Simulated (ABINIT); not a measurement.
## TiO: relaxation of cell and atoms with LDA

TiO:

```
CELL_PARAMETERS angstrom
3.03100 0.00000 0.00000
-1.51550 2.62492 0.00000
0.00000 0.00000 3.23770
ATOMIC_POSITIONS crystal
Ti 0.66667 0.33333 0.00000
O 0.00000 0.00000 0.50000
```

| Property | Result |
| --- | --- |
| Program | ABINIT 10.8.3 (patched build) |
| Task | relaxation of cell and atoms |
| Functional | LDA |
| Potentials or basis | PseudoDojo NC SR LDA v0.4.1 standard |
| Cutoff | 1143 eV |
| k mesh | 8 × 8 × 6 |
| Occupations | fermi-dirac, width 0.05 eV |
| Spin | no spin polarisation |
| Cell freedom (optcell) | 2 |
| Optimiser (ionmov) | 2 |
| Cutoff smearing ecutsm (Ha) | 0.5 |
| Force stop (Ha/bohr) | 2e-05 |

```json
{"Relaxed volume": "9.13 Å³/atom", "Relaxed cell": "a = 2.763 Å, b = 2.763 Å, c = 2.761 Å, α = 90.00°, β = 90.00°, γ = 120.00°", "Space group after relaxing (to 0.05 Å)": "P-6m2 (No. 187)", "Energy gained by relaxing": "771.0 meV/atom", "Ionic steps": "10", "Pressure after relaxing": "0.0 GPa", "Band gap on the k mesh": "none (metal or under the smearing width)"}
```

Step by step:
| step | energy change (eV) | largest force (eV/Å) | pressure (GPa) | volume (Å³) |
| --- | --- | --- | --- | --- |
| 1 | 0.0000 | 0.0000 | -45.25 | 25.76 |
| 2 | -0.9378 | 0.0000 | -36.73 | 22.35 |
| 3 | -0.9897 | 0.0000 | 70.09 | 15.42 |
| 4 | -1.5034 | 0.0000 | -12.20 | 19.14 |
| 5 | -1.5400 | 0.0000 | -2.75 | 18.44 |
| 6 | -1.5419 | 0.0000 | 0.30 | 18.24 |
| 7 | -1.5419 | 0.0000 | 0.09 | 18.25 |
| 8 | -1.5419 | 0.0000 | -0.03 | 18.26 |
| 9 | -1.5419 | 0.0000 | -0.01 | 18.26 |
| 10 | -1.5419 | 0.0000 | 0.00 | 18.26 |

Final structure:
```
Ti O
1.0
     2.76341    0.00000    0.00000
    -1.38171    2.39318    0.00000
     0.00000    0.00000    2.76114
Ti O
1 1
Direct
  0.66667 0.33333 0.00000
  0.00000 0.00000 0.50000
```

It took 6.3 min on 1 thread of Arm Neoverse V2, with other jobs on the host, peak memory 0.09 GiB.

Caveat: the volume moved by over 15 %; the volume moved by -29 % from the deposited cell, more than functionals usually miss; semilocal functionals often make such compounds metallic where correlation or magnetic order opens a gap, which also shifts bond lengths. LDA usually gives volumes a few per cent too small.
